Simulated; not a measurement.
## From the elastic tensor of ZnPt₃ to moduli and sound speeds

All numbers below come from DFT PBEsol, scalar-relativistic, plane waves, PAW. Cutoff 420 eV, 12×12×12 k-points (Γ-centred), Fermi-Dirac smearing of 0.15 eV. No spin polarisation.

Symmetry: Pm-3m, No. 221, cubic system. The conventional cell has a = 3.877 Å, b = 3.877 Å, c = 3.877 Å, α = 90.00°, β = 90.00°, γ = 90.00°. Zn (site symmetry m-3m) has 12 Pt at 2.74 Å as nearest neighbours. Pt (site symmetry 4/mmm) is surrounded by 4 Zn at 2.74 Å and 8 Pt at 2.74 Å.

In a metal, frequencies and elastic constants depend on the k mesh and the smearing, soft modes and shear constants most. Spin–orbit coupling is left out, which can shift energies with elements as heavy as these.

Relaxed-ion constants (GPa, on the Cartesian axes of the calculation):
```
312.7 208.4 208.4   0.0   0.0   0.0
208.4 312.7 208.4   0.0   0.0   0.0
208.4 208.4 312.7   0.0   0.0   0.0
  0.0   0.0   0.0 110.2   0.0   0.0
  0.0   0.0   0.0   0.0 110.2   0.0
  0.0   0.0   0.0   0.0   0.0 110.2
```

Density 18.536 g/cm³; 4 atoms in 58.29 Å³.

The values that follow are for a polycrystal of randomly turned grains, by Hill's mean where one number stands.

With S = C⁻¹: B_V = (C11+C22+C33+2(C12+C13+C23))/9, G_V = (C11+C22+C33−C12−C13−C23+3(C44+C55+C66))/15, 1/B_R = S11+S22+S33+2(S12+S13+S23), 15/G_R = 4(S11+S22+S33−S12−S13−S23)+3(S44+S55+S66); Hill is their mean. Then v_l = √((B+4G/3)/ρ), v_t = √(G/ρ), v_m = [(2/v_t³+1/v_l³)/3]^(−1/3) and Θ = (ħ/k_B)·v_m·(6π²n/V)^(1/3) for n atoms in the volume V; E = 9BG/(3B+G), ν = (3B−2G)/(2(3B+G)) and A^U = 5G_V/G_R + B_V/B_R − 6.

```
Bulk modulus, Voigt / Reuss / Hill          : 243.2 / 243.2 / 243.2 GPa
Shear modulus, Voigt / Reuss / Hill         : 87.0 / 76.2 / 81.6 GPa
Young's modulus                             : 220 GPa
Poisson ratio                               : 0.349
Pugh ratio B/G                              : 2.98 (over 1.75, the rule of thumb for ductile)
Universal anisotropy index                  : 0.71
Longitudinal and transverse sound speeds    : 4358 and 2098 m/s
Debye temperature from the mean sound speed : 288 K
```

Cost: 1 run of about 4.2 core-minutes, on Arm Neoverse N1 (shared hosts).